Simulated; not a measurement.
# Two inputs for P3N5

Cell: a computed structure from the Materials Project (it need not be an observed phase), taken as it stands.

Space group C2/c (No. 15); a = 8.1121, b = 5.8504, c = 9.1636 Å, β = 115.76°.

| site | Wyckoff | site symmetry | x | y | z |
| --- | --- | --- | --- | --- | --- |
| P1 | 4e | 2 | 0.5000 | 0.0174 | 0.2500 |
| P2 | 8f | 1 | 0.6340 | 0.7039 | 0.5552 |
| N7 | 8f | 1 | 0.3553 | 0.1445 | 0.5998 |
| N8 | 8f | 1 | 0.6310 | 0.1393 | 0.1912 |
| N13 | 4a | -1 | 0.0000 | 0.0000 | 0.5000 |

One atom of each set is listed; the run and its k-mesh use a cell of 16 atoms with edges of 5.00, 5.00, 9.16 Å.

Reference run. All values are calculated (DFT, PBE, plane waves and PAW, scalar-relativistic, 420 eV cutoff, Γ-centred 6×6×4 k-points, Fermi–Dirac smearing 0.02 eV), not measured.

(1) The input is changed as follows: `scf.occupations.method`: fermi_dirac → gaussian; `scf.occupations.width`: 0.02 → 0.15. What happens to V_zz (10²¹ V/m²) and η?

Results:

(1) 

```json
{"site": "P1", "V_zz reference": "-4.73", "η reference": "0.59", "V_zz changed": "-4.73", "η changed": "0.59"}
{"site": "P2", "V_zz reference": "4.32", "η reference": "0.88", "V_zz changed": "4.32", "η changed": "0.88"}
{"site": "N7", "V_zz reference": "-7.90", "η reference": "0.03", "V_zz changed": "-7.90", "η changed": "0.03"}
{"site": "N8", "V_zz reference": "6.16", "η reference": "0.17", "V_zz changed": "6.16", "η changed": "0.17"}
{"site": "N13", "V_zz reference": "7.22", "η reference": "0.42", "V_zz changed": "7.22", "η changed": "0.42"}
```

All printed values agree. The gap of 3.7 eV is far wider than the smearing, so the levels stay full or empty whatever the smearing's form; with a small gap this would fail. SCF iterations: 7 and 7.

On the reference run: At this cell the PBE pressure is 7 GPa, so with PBE the cell would grow if it were relaxed. The entry's cell may itself be off. The largest force is 0.4 eV/Å, so the atoms aren't at the calculated equilibrium and relaxing them would move these values.

Of two timed runs behind this (inputs of 16 atoms), the shorter needed 50 s of wall time and the longer 51 s, on one thread of Arm Neoverse V1. Launch command: `dft run input.yaml --threads 1 --pin off --max-ram 2560MiB --backend cpu --events-out ev --progress --plain --runs-dir out`. The hosts were shared, so the times are rough. The program was a development build.
